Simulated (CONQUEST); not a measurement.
**CdS (Hawleyite): single point with PBE**

CdS (Hawleyite):

```
CELL_PARAMETERS angstrom
4.12455 0.00000 0.00000
0.00000 4.12455 0.00000
0.00000 0.00000 5.83300
ATOMIC_POSITIONS crystal
Cd 0.00000 0.00000 0.00000
Cd 0.50000 0.50000 0.50000
S 0.00000 0.50000 0.25000
S 0.50000 0.00000 0.75000
```

- Program: CONQUEST 1.3
- Task: single point
- Functional: PBE
- Potentials or basis: PseudoDojo NC PBE, DZP, grid cutoff 120 Ha
- k mesh: 7 × 7 × 5
- Occupations: fermi-dirac, width 0.05 eV
- Spin: no spin polarisation

```json
{
  "Pressure": "3.8 GPa",
  "Band gap on the k mesh": "1.32 eV",
  "Mulliken charges": "Cd +0.57; S -0.57 e"
}
```

Levels at points of the mesh, in eV from the valence-band top:
```
           k point  band 24  band 25  band 26  band 27  band 28  band 29
(0.00, 0.00, 0.00)     0.00     0.00     0.00     1.32     3.91     4.57
```

It took 31 s on 1 thread of Intel(R) Xeon(R) 6975P-C (Granite Rapids) (shared host), peak memory 0.5 GiB.

Caveat: Mulliken charges move with the basis; the box holds several primitive cells, so bands are folded and the points are those of the box's own zone; the basis of atomic orbitals isn't converged, which shifts pressures, moduli and gaps; the run breaks the cell's symmetry a little. As with any semilocal functional, this PBE gap is likely too small.
